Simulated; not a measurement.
## Compressing V3Co: a fit and a missing row

V3Co, Pm-3n, a = 4.647 Å. The structure is a Materials Project entry; whether it is the stable form wasn't checked. The program: PBE, PAW, 420 eV, Γ-centred 8×8×8 mesh on 8 atoms, Gaussian smearing 0.10 eV; no spin polarisation. Symmetry fixes shape and atoms, so the cell is only scaled; pressure is positive in compression.

```tsv
V (Å³/atom)	P (GPa)
11.039	?
11.415	24.29
11.791	14.90
12.168	6.88
12.544	0.02
12.920	-5.83
13.297	-10.83
13.799	-16.37
```

**Question.** Take V0 = 12.544 Å³/atom, count pressures from its P0 = 0.02 GPa, fit the third-order Birch–Murnaghan form to the other rows, and predict the missing pressure.

**Answer.** With the Eulerian strain f = ½[(V0/V)^(2/3) − 1] and y = (P − P0)/[3f(1 + 2f)^(5/2)], the form is the line y = B0 + 1.5 B0 (B0′ − 4) f. Rows (f, y): 0.03245, 213.0; 0.02107, 212.3; 0.01025, 212.1; -0.00975, 210.1; -0.01906, 209.1; -0.03080, 207.9. Means f = 0.0006933, y = 210.75; Σ(Δf)² = 0.003006, ΣΔfΔy = 0.2451; the slope is their ratio. y = 210.7 + 81.53 f GPa, so B0 = 210.7 GPa and B0′ = 4 + 2 × (81.53)/(3 × 210.7) = 4.26. At V = 11.039, f = 0.04447, y = 214.33 and P = 35.40 GPa. The run gave 35.29 GPa, so the fit is 0.11 GPa too high, a small miss on the scale of the series.

Cost: 8 runs of about 2.2 core-minutes in all, on Intel Xeon Platinum 8488C (Sapphire Rapids) (shared hosts).